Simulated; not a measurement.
**KNbO3 at several levels of theory**

One geometry, relaxed with PBE, and single points on it; plane waves with PAW potentials, scalar-relativistic unless the row names spin-orbit coupling. No spin polarisation. Meshes are on the primitive cell of 5 atoms. Gaps are the least over mesh and band path; pressure is positive in compression. Smearing is Gaussian, 0.02 eV.

```cif
data_structure
_symmetry_space_group_name_H-M 'Amm2'
_symmetry_Int_Tables_number 38
_cell_length_a 3.9820
_cell_length_b 5.7940
_cell_length_c 5.8309
_cell_angle_alpha 90.000
_cell_angle_beta 90.000
_cell_angle_gamma 90.000
_cell_volume 134.53
loop_
_atom_site_label
_atom_site_type_symbol
_atom_site_symmetry_multiplicity
_atom_site_Wyckoff_symbol
_atom_site_fract_x
_atom_site_fract_y
_atom_site_fract_z
_atom_site_occupancy
K1 K 2 b 0.50000 0.50000 0.99048 1
Nb1 Nb 2 a 0.00000 0.50000 0.50620 1
O1 O 2 b 0.50000 0.50000 0.46346 1
O2 O 4 d 0.00000 0.75600 0.21593 1
```

```csv
level,cutoff (eV),k mesh,gap (eV),pressure (GPa),rough cost with bands (core-min)
PBE,420,8×8×8,2.24,0.0,1.9
r2SCAN,500,8×8×8,2.61,-4.0,2.9
PBE with spin-orbit coupling,420,8×8×8,2.24,0.0,4
LDA,420,8×8×8,2.16,-9.5,1.9
```